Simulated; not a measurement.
Steps from a short run of molecular dynamics on a 2×2×1 supercell (16 atoms) of CdSe (P6_3mc), relaxed with r2SCAN; forces from PBE in a PAW code, 3×3×2 mesh, Fermi-Dirac smearing of 0.052 eV, constant energy and volume (NVE), started at 600 K. Classical nuclei, no spin polarisation; a few dozen steps show the first response, not equilibrium.

Cell vectors in Å:
```
 8.6814  0.0000  0.0000
-4.3407  7.5183  0.0000
 0.0000  0.0000  7.0767
```

Question: At 4 fs the positions in Å are
```
Cd  -0.004   2.493   0.029
Cd   2.164   1.243   3.570
Se   0.003   2.498   2.687
Se   2.181   1.244   6.238
Cd  -2.171   6.270   0.041
Cd  -0.001   5.017   3.572
Se  -2.182   6.269   2.695
Se   0.008   5.017   6.229
Cd   4.336   2.499   0.050
Cd   6.505   1.257   3.571
Se   4.332   2.535   2.690
Se   6.516   1.253   6.221
Cd   2.173   6.257   0.028
Cd   4.359   5.030   3.558
Se   2.176   6.252   2.696
Se   4.332   5.017   6.222
```
What are the forces, and how far does the free energy (smearing included) lie above that of step 0, with the atoms on their sites?

Answer: 0.8 meV an atom; forces in eV/Å:
```
Cd   0.043   0.061  -0.021
Cd   0.058   0.085   0.040
Se  -0.043   0.066   0.028
Se  -0.049   0.054  -0.071
Cd  -0.020  -0.090  -0.056
Cd  -0.005  -0.049  -0.012
Se   0.177   0.006  -0.037
Se  -0.090  -0.072   0.025
Cd   0.068   0.070  -0.100
Cd  -0.029  -0.022  -0.071
Se   0.019  -0.169   0.087
Se  -0.079  -0.006   0.062
Cd   0.005   0.059   0.045
Cd  -0.103  -0.038   0.110
Se  -0.061   0.120  -0.055
Se   0.108  -0.074   0.026
```

Question: At 8 fs positions (Å), velocities (Å/fs) and forces (eV/Å) are
```
Cd -0.0071  2.4806  0.0267   -0.0009 -0.0032 -0.0007    0.0867  0.1178 -0.0436
Cd  2.1577  1.2339  3.5704   -0.0016 -0.0024  0.0000    0.1119  0.1715  0.0772
Se  0.0055  2.4891  2.6811    0.0007 -0.0021 -0.0014   -0.0846  0.1269  0.0585
Se  2.1908  1.2344  6.2457    0.0025 -0.0023  0.0018   -0.0965  0.1080 -0.1373
Cd -2.1711  6.2736  0.0490   -0.0001  0.0010  0.0021   -0.0393 -0.1784 -0.1162
Cd -0.0017  5.0207  3.5728   -0.0002  0.0010  0.0003   -0.0080 -0.0947 -0.0262
Se -2.1928  6.2720  2.6965   -0.0027  0.0008  0.0005    0.3698  0.0219 -0.0766
Se  0.0159  5.0218  6.2281    0.0019  0.0011 -0.0003   -0.1787 -0.1404  0.0505
Cd  4.3305  2.4915  0.0687   -0.0013 -0.0018  0.0045    0.1323  0.1323 -0.2079
Cd  6.4986  1.2608  3.5713   -0.0016  0.0010  0.0001   -0.0531 -0.0409 -0.1438
Se  4.3237  2.5631  2.6878   -0.0021  0.0070 -0.0005    0.0356 -0.3339  0.1800
Se  6.5207  1.2522  6.2117    0.0011 -0.0001 -0.0023   -0.1554 -0.0135  0.1273
Cd  2.1754  6.2495  0.0246    0.0006 -0.0019 -0.0009    0.0103  0.1178  0.0867
Cd  4.3762  5.0485  3.5465    0.0044  0.0045 -0.0029   -0.2234 -0.0837  0.2215
Se  2.1811  6.2395  2.7004    0.0013 -0.0031  0.0009   -0.1226  0.2328 -0.1041
Se  4.3241  5.0216  6.2130   -0.0020  0.0011 -0.0022    0.2151 -0.1435  0.0540
```
Where are the atoms one step (2 fs) later, and what forces do they feel?

Answer:
```
Cd -0.0088  2.4743  0.0253    0.1086  0.1447 -0.0537
Cd  2.1547  1.2292  3.5704    0.1370  0.2149  0.0961
Se  0.0068  2.4849  2.6784   -0.1050  0.1556  0.0730
Se  2.1959  1.2298  6.2492   -0.1198  0.1351 -0.1698
Cd -2.1714  6.2756  0.0531   -0.0483 -0.2218 -0.1455
Cd -0.0022  5.0228  3.5734   -0.0089 -0.1162 -0.0325
Se -2.1981  6.2737  2.6974    0.4714  0.0334 -0.0994
Se  0.0197  5.0240  6.2275   -0.2225 -0.1730  0.0621
Cd  4.3280  2.4879  0.0778    0.1634  0.1608 -0.2618
Cd  6.4955  1.2627  3.5714   -0.0637 -0.0493 -0.1788
Se  4.3195  2.5771  2.6868    0.0432 -0.4137  0.2259
Se  6.5229  1.2520  6.2070   -0.1923 -0.0174  0.1593
Cd  2.1767  6.2457  0.0228    0.0124  0.1465  0.1073
Cd  4.3850  5.0576  3.5406   -0.2897 -0.1100  0.2792
Se  2.1837  6.2333  2.7022   -0.1528  0.2864 -0.1280
Se  4.3201  5.0239  6.2085    0.2672 -0.1758  0.0667
```
The temperature goes from 573.9 to 559.5 K.

Question: At 16 fs the positions in Å are
```
Cd  -0.014   2.456   0.021
Cd   2.146   1.216   3.571
Se   0.010   2.473   2.670
Se   2.211   1.216   6.259
Cd  -2.172   6.281   0.065
Cd  -0.003   5.029   3.575
Se  -2.212   6.279   2.700
Se   0.030   5.030   6.226
Cd   4.321   2.478   0.104
Cd   6.486   1.268   3.571
Se   4.307   2.618   2.685
Se   6.529   1.251   6.194
Cd   2.181   6.234   0.018
Cd   4.410   5.084   3.524
Se   2.191   6.216   2.707
Se   4.309   5.030   6.195
```
What are the forces, and how far does the free energy (smearing included) lie above that of step 0, with the atoms on their sites?

Answer: 12.1 meV an atom; forces in eV/Å:
```
Cd   0.173   0.219  -0.079
Cd   0.204   0.344   0.153
Se  -0.163   0.233   0.113
Se  -0.186   0.215  -0.263
Cd  -0.073  -0.346  -0.231
Cd  -0.009  -0.176  -0.047
Se   0.791   0.081  -0.177
Se  -0.347  -0.263   0.091
Cd   0.250   0.234  -0.421
Cd  -0.089  -0.070  -0.276
Se   0.063  -0.638   0.358
Se  -0.296  -0.030   0.250
Cd   0.017   0.229   0.167
Cd  -0.511  -0.201   0.456
Se  -0.239   0.433  -0.195
Se   0.415  -0.263   0.101
```

Question: At 20 fs the positions in Å are
```
Cd  -0.017   2.444   0.018
Cd   2.140   1.207   3.571
Se   0.012   2.466   2.665
Se   2.220   1.208   6.266
Cd  -2.173   6.284   0.073
Cd  -0.004   5.032   3.576
Se  -2.220   6.283   2.701
Se   0.037   5.034   6.225
Cd   4.317   2.471   0.121
Cd   6.479   1.272   3.571
Se   4.299   2.643   2.684
Se   6.532   1.251   6.185
Cd   2.183   6.227   0.014
Cd   4.427   5.102   3.513
Se   2.195   6.205   2.710
Se   4.303   5.033   6.187
```
What are the forces, and how far does the free energy (smearing included) lie above that of step 0, with the atoms on their sites?

Answer: 18.1 meV an atom; forces in eV/Å:
```
Cd   0.214   0.262  -0.091
Cd   0.240   0.429   0.190
Se  -0.198   0.278   0.137
Se  -0.227   0.264  -0.320
Cd  -0.087  -0.422  -0.286
Cd  -0.006  -0.212  -0.053
Se   1.008   0.122  -0.235
Se  -0.423  -0.316   0.107
Cd   0.301   0.273  -0.521
Cd  -0.101  -0.081  -0.333
Se   0.073  -0.772   0.439
Se  -0.357  -0.040   0.306
Cd   0.019   0.278   0.202
Cd  -0.672  -0.270   0.573
Se  -0.290   0.518  -0.235
Se   0.504  -0.312   0.121
```

Question: At 24 fs the positions in Å are
```
Cd  -0.019   2.432   0.015
Cd   2.135   1.199   3.572
Se   0.014   2.459   2.660
Se   2.229   1.200   6.271
Cd  -2.174   6.286   0.080
Cd  -0.005   5.036   3.577
Se  -2.226   6.287   2.702
Se   0.042   5.037   6.224
Cd   4.313   2.465   0.138
Cd   6.473   1.275   3.570
Se   4.291   2.667   2.684
Se   6.535   1.250   6.177
Cd   2.186   6.221   0.012
Cd   4.442   5.119   3.504
Se   2.199   6.195   2.713
Se   4.297   5.036   6.179
```
What are the forces, and how far does the free energy (smearing included) lie above that of step 0, with the atoms on their sites?

Answer: 24.6 meV an atom; forces in eV/Å:
```
Cd   0.251   0.301  -0.100
Cd   0.271   0.511   0.226
Se  -0.229   0.316   0.157
Se  -0.265   0.310  -0.371
Cd  -0.099  -0.491  -0.339
Cd   0.000  -0.245  -0.057
Se   1.219   0.164  -0.292
Se  -0.489  -0.363   0.118
Cd   0.347   0.305  -0.614
Cd  -0.108  -0.089  -0.383
Se   0.082  -0.891   0.512
Se  -0.411  -0.050   0.355
Cd   0.020   0.323   0.234
Cd  -0.836  -0.342   0.684
Se  -0.335   0.592  -0.270
Se   0.583  -0.353   0.140
```

Question: At 28 fs the positions in Å are
```
Cd  -0.022   2.421   0.012
Cd   2.130   1.192   3.573
Se   0.015   2.452   2.656
Se   2.237   1.193   6.276
Cd  -2.174   6.288   0.087
Cd  -0.006   5.039   3.578
Se  -2.229   6.291   2.702
Se   0.047   5.039   6.224
Cd   4.309   2.459   0.153
Cd   6.466   1.279   3.569
Se   4.283   2.689   2.685
Se   6.537   1.249   6.170
Cd   2.188   6.214   0.009
Cd   4.456   5.136   3.495
Se   2.202   6.186   2.715
Se   4.293   5.038   6.171
```
What are the forces, and how far does the free energy (smearing included) lie above that of step 0, with the atoms on their sites?

Answer: 31.3 meV an atom; forces in eV/Å:
```
Cd   0.285   0.335  -0.107
Cd   0.295   0.591   0.259
Se  -0.256   0.348   0.176
Se  -0.298   0.351  -0.416
Cd  -0.108  -0.551  -0.392
Cd   0.008  -0.275  -0.056
Se   1.412   0.203  -0.345
Se  -0.546  -0.403   0.127
Cd   0.387   0.330  -0.697
Cd  -0.113  -0.095  -0.424
Se   0.089  -0.994   0.572
Se  -0.458  -0.060   0.397
Cd   0.019   0.361   0.260
Cd  -0.994  -0.411   0.786
Se  -0.372   0.656  -0.300
Se   0.651  -0.386   0.159
```

Time and hardware: the PBE dynamics run behind this (16 atoms in its input) was stopped at its time limit after 7.6 min of wall time on 4 threads of Arm Neoverse N1, with a peak memory of 2.3 GiB. Launch command: `dft run input.yaml --threads 4 --pin off --max-ram 3686MiB --backend cpu --events-out ev --progress --plain --runs-dir out`. The host was shared, and the program was a development build.
